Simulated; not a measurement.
Input and command of a calculation (plane waves; scalar-relativistic PAW potentials unless the input names others):

```yaml
crystal:
  lattice:
    - [-5.5252721704, -2.7626360852, -2.7626360852]
    - [-2.7626360852, -5.5252721704, 2.7626360852]
    - [-5.5252721704, 2.7626360852, 2.7626360852]
  atoms:
    - { symbol: Ca, position: [0.6666666667, 0.6666666667, 0.0] }
    - { symbol: Ca, position: [0.3333333333, 0.3333333333, 0.0] }
    - { symbol: Ca, position: [0.0, 0.0, 0.0] }
    - { symbol: Ca, position: [0.8333333333, 0.3333333333, 0.5] }
    - { symbol: Ca, position: [0.5, 1.0, 0.5] }
    - { symbol: Ca, position: [0.1666666667, 0.6666666667, 0.5] }
basis:
  ecutwfc: 420
kpoints:
  mp_grid: { grid: [8, 8, 8] }
hamiltonian:
  xc: pbe
scf:
  occupations: { method: gaussian, width: 0.1 }
  max_iter: 2
output:
  forces: true
  eigenvalues: true
  stress: true
```

```bash
dft run input.yaml --threads 1 --pin off --max-ram 2560MiB --backend cpu --events-out ev --progress --plain --runs-dir out
```

Abridged log:
```
Basis set: ecut = 420 eV, 4985 PW (Γ), exchange–correlation on 96×96×96 points (8 copies of the dense FFT grid, shifted against one another)
Bands: 36, of which v1, the nominal top of the filled ones, is band 30 counted from 1 (29 counted from 0)
Symmetry: 24 space group operations
k-points: 150 of 512
SCF iter   1: F=—  HF=-10901.179267 eV  |F-HF|=—  |Δ(HF+E_count)|=         —  Δρ=7.92e-4  dr2=1.70e-3  ethr=1.77e-3  ⟨swp⟩=6.7  Hψ=56979  notcnv=0
SCF iter   2: F=—  HF=-10901.180033 eV  |F-HF|=—  |Δ(HF+E_count)|=   7.65e-4  Δρ=5.01e-4  dr2=7.93e-4  ethr=2.84e-6  ⟨swp⟩=3.0  Hψ=22690  notcnv=0
```

Task: What should be changed?

Result: The fault is too few SCF iterations (scf.max_iter: not typed → 2, the first being the value of the sound run). Setting it back cures it. The log, from which this was withheld above, says: «Error: did not converge after 2 iterations: dr2 = 7.93e-4 (threshold 1.00e-7), under the density mixer `msr1`, which `scf.mixing.algorithm: auto` chose by the deck's other keys (type `scf.mixing.algorithm: msr1` to keep it); raise `scf.max_iter`, which need not help a stalled SCF, or adjust the mixing (`scf.mixing`) or, under a smearing, its width (`scf.occupations.width` …» The run stopped without converging. A reference run on usual settings, whose relaxation ended at this geometry, converged, and the end of its own relaxation has pressure 0.01 GPa, largest force 0.000 eV/Å, no gap on the mesh.

Time: 41 s on 1 thread of Arm Neoverse V2, on a shared host, peak memory 0.99 GiB.